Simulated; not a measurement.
## Mn: one input, then a changed one

The geometry is COD entry 9008591, unchecked; take it as a test cell. It was measured hot, at 1413 K.

First run: DFT, LDA, PAW with the program's default frozen-core files, scalar-relativistic.

Command: `dft run input.yaml --threads 1 --pin off --max-ram 3072MiB --backend cpu --events-out ev --progress --plain --runs-dir out` The run took 32 s on 1 thread of Arm Neoverse V1, on a shared host.

```yaml
crystal:
  lattice:
    - [-1.5405, 1.5405, 1.5405]
    - [1.5405, -1.5405, 1.5405]
    - [1.5405, 1.5405, -1.5405]
  atoms:
    - { symbol: Mn, position: [0.0, 0.0, 0.0], spin: 4.0 }
magnetization:
  spin_polarized: true
kpoints:
  mp_grid: { grid: [15, 15, 15] }
scf:
  occupations: { method: fermi_dirac, width: 0.05 }
hamiltonian:
  xc: lda
  pseudopotentials: { kind: paw }
output:
  forces: true
  stress: true
  efg: { contact_densities: true }
  write_density: true
  write_potential: true
  elf: true
  volumetric_format: npy
relax:
  f_tol: 0.005
  max_steps: 80
  cell: {}
```

Result: converged; relaxed volume 10.145 Å³/atom; moment -0.42 μB; 80 SCF iterations in all.

The input is then changed:

```diff
@@ -9,10 +9,11 @@
   spin_polarized: true
 kpoints:
-  mp_grid: { grid: [15, 15, 15] }
+  mp_grid: { grid: [8, 8, 8] }
 scf:
   occupations: { method: fermi_dirac, width: 0.05 }
+  initial_density: { chi_scale: 0.3 }
 hamiltonian:
   xc: lda
-  pseudopotentials: { kind: paw }
+  pseudopotentials: { kind: paw, source: dft }
 output:
   forces: true
```

(1) Predict the outcome of the changed run.

Answers

(1) It converged; relaxed volume 10.157 Å³/atom; moment 0.56 μB; 80 SCF iterations in all.
